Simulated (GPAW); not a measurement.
Set up this calculation in GPAW 26.7.0, as an ASE script.

```
Task                : band structure
Functional          : PBEsol
Potentials or basis : PAW data sets generated in the run's folder for this functional
Cutoff              : 600 eV
Basis               : pw
k mesh              : 8 × 8 × 8
Occupations         : fermi-dirac, width 0.05 eV
Spin                : no spin polarisation
Maxiter             : 150
Band path           : GXWKGLUWLK,UX
Band points         : 100
```

The structure of Si lies in Si.xyz:

```xyz
2
Lattice="0.0000000000 2.7218511865 2.7218511865 2.7218511865 0.0000000000 2.7218511865 2.7218511865 2.7218511865 0.0000000000" Properties=species:S:1:pos:R:3 pbc="T T T"
Si     2.7218511865      2.7218511865      2.7218511865
Si     4.0827767798      4.0827767798      4.0827767798
```

One way to write it, as run:

run.py

```python
from ase.dft.bandgap import bandgap
from ase.io import read, write
from ase.units import GPa
from gpaw import GPAW, PW, setup_paths

setup_paths.insert(0, '.')

atoms = read('Si.xyz')

calc = GPAW(mode=PW(600),
            xc='PBEsol',
            kpts={'size': (8, 8, 8), 'gamma': True},
            occupations={'name': 'fermi-dirac', 'width': 0.05},
            nbands=11,
            convergence={'density': 1e-05, 'energy': 1e-05},
            maxiter=150,
            txt='gpaw.txt')
atoms.calc = calc
energy = atoms.get_potential_energy()
forces = atoms.get_forces()
stress = atoms.get_stress()
calc.write('gs.gpw')
write('result.traj', atoms)
print(f'Energy: {energy:.6f} eV')
print('Forces (eV/A):')
print(forces.round(4))
print('Stress (GPa):', (stress / GPa).round(3))
print('Fermi level:', round(calc.get_fermi_level(), 4), 'eV')
print(f'Gap: {bandgap(calc)[0]:.4f} eV, direct: {bandgap(calc, direct=True)[0]:.4f} eV')

path = atoms.cell.bandpath('GXWKGLUWLK,UX', npoints=100, eps=1e-4)
bs_calc = calc.fixed_density(kpts=path, symmetry='off', nbands=21,
                             convergence={'bands': 'CBM+6.0', 'eigenstates': 1e-6}, txt='bands.txt')
bs = bs_calc.band_structure()
bs.write('bs.json')
print(f'Gap on the path: {bandgap(bs_calc)[0]:.4f} eV')
```

Potentials or basis: PAW data sets generated in the run's folder for this functional, pw.

Launch:

```console
$ gpaw-setup -f PBEsol Si
$ OMP_NUM_THREADS=1 python run.py
```

It gave:

- Pressure: -0.3 GPa
- Band gap on the k mesh: 0.52 eV, indirect (least direct gap 2.52 eV)
- Band gap along the path: 0.48 eV, indirect (least direct gap 2.52 eV)

It took 35 s on 1 thread of Arm Neoverse V1, with other jobs on the host, peak memory 0.23 GiB.
